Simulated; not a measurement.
## AlCu: computed properties

Method: DFT PBE, scalar-relativistic, plane waves, PAW.

Settings: cutoff 420 eV, Γ-centred mesh 10×6×6 on the computed 10-atom cell, Gaussian smearing of 0.10 eV; no spin polarisation.

The structure is relaxed at this level of theory with its symmetry kept. Whether it is the stable form of this composition wasn't checked.

```xyz
10
Lattice="4.1035 0.0059 0.0032 2.0427 6.0462 -0.0015 2.0525 2.1091 5.6880" Properties=species:S:1:pos:R:3 pbc="T T T"
Al    4.0994    4.0806    2.8448
Al    6.1515    4.5845    4.8389
Al    2.0472    3.5767    0.8508
Al    6.1469    7.6247    4.3330
Al    2.0518    0.5365    1.3567
Cu    0.0000    0.0000    0.0000
Cu    4.1020    2.0419    1.5675
Cu    4.0967    6.1193    4.1222
Cu    6.1486    5.6136    2.5393
Cu    2.0501    2.5476    3.1504
```

Q: Formation energy from the elements' standard states (uncorrected)?

A: -0.220 eV/atom.

Q: Density of states at the Fermi level?

A: 2.13 states/eV per cell.

Q: Löwdin character within 0.5 eV of the Fermi level?

A: Al 3p 57 %, Cu 3d 15 %, Al 3s 13 %, unprojected 10 %.

Q: Bader charges (e)?

A: Al (1 in the cell) 1.22, Al (2 in the cell) 1.19, Al (2 in the cell) 1.32, Cu (1 in the cell) -1.13, Cu (2 in the cell) -1.41, Cu (2 in the cell) -1.13.

Cost: 1 run of about 13 core-minutes, on Arm Neoverse V1 (shared hosts).